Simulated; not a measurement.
CaF2:

```
CELL_PARAMETERS angstrom
3.53250 0.00000 0.00000
0.00000 4.16744 0.00000
0.00000 0.00000 5.97778
ATOMIC_POSITIONS crystal
Ca 0.00000 0.85503 0.20191
Ca 0.00000 0.14497 0.70191
F 0.50000 0.91036 0.48008
F 0.00000 0.36682 0.35101
F 0.00000 0.63318 0.85101
F 0.50000 0.08964 0.98008
```

The cell comes from a database or a generator and needn't be the stable form of this composition.

Base run:

| Item | Value |
| --- | --- |
| Program | unnamed code |
| Functional | PBE |
| Potentials or basis | built-in PAW |
| Cutoff | 420 eV (not typed: the program's choice for these potentials) |
| k mesh | 8 × 7 × 5 |
| Occupations | fermi-dirac, width 0.05 eV |
| Spin | no spin polarisation |

Its results: band gap on the k mesh 6.28 eV, indirect (least direct gap 6.65 eV); pressure -0.1 GPa; largest force 0.035 eV/Å.

Q: The run is repeated on the same cell with these changes: functional from PBE to LDA. What comes out?

A: Band gap on the k mesh 5.96 eV, indirect (least direct gap 6.34 eV); pressure -7.6 GPa; largest force 0.195 eV/Å.

LDA binds more tightly than PBE, so the same cell stands under less pressure.

Caveats: the PAW data sets come from PBE, with cores solved anew for the run's functional, which leaves a small shift of forces and pressure (some runs).

Wall time of the runs with 6 atoms in the input: PBE band structure, 26 s; LDA band structure, 37 s. They ran on one thread of Intel Xeon at 2.3 GHz. Launch command: `dft run input.yaml --threads 1 --pin off --max-ram 3584MiB --backend cpu --events-out ev --progress --plain --runs-dir out`. Each time covers all that its run computed. The hosts were shared, and the program was a development build.
